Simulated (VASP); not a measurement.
The system is MgGeP2.

```
Ge P Mg
1.0
    -2.87964    2.87964    5.31203
     2.87964   -2.87964    5.31203
     2.87964    2.87964   -5.31203
Ge P Mg
2 4 2
Direct
  0.75000 0.25000 0.50000
  0.00000 0.00000 0.00000
  0.65544 0.12500 0.03044
  0.09456 0.62500 0.96956
  0.37500 0.34456 0.46956
  0.87500 0.90544 0.53044
  0.25000 0.75000 0.50000
  0.50000 0.50000 0.00000
```

The cell comes from a database or a generator and needn't be the stable form of this composition.

Base run:

* Program: VASP 6.6.1
* Functional: revPBE
* Potentials or basis: VASP PAW PBE potentials, release 64 (Ge_d, P, Mg)
* Cutoff: 520 eV
* k mesh: 5 × 5 × 5
* Occupations: fermi-dirac, width 0.05 eV
* Spin: no spin polarisation

Its results: band gap on the k mesh 1.55 eV, direct; pressure 2.9 GPa; largest force 0.154 eV/Å.

**Question.** The run is repeated on the same cell with these changes: functional from revPBE to BLYP. What comes out?

**Answer.** Band gap on the k mesh 1.64 eV, indirect (least direct gap 1.67 eV); pressure 4.7 GPa; largest force 0.413 eV/Å.

Caveats: the PAW data sets were made with another functional, which shifts forces and pressure a little.

Wall time of the runs with 8 atoms in the input: revPBE band structure, 11 min; BLYP band structure, 16 min. They ran on one MPI rank of Intel Xeon 6975P-C (Granite Rapids). Launch command: `mpirun -np 1 vasp_std > vasp.out`. This isn't a like-for-like benchmark. The hosts were shared with other jobs, which can slow a run.
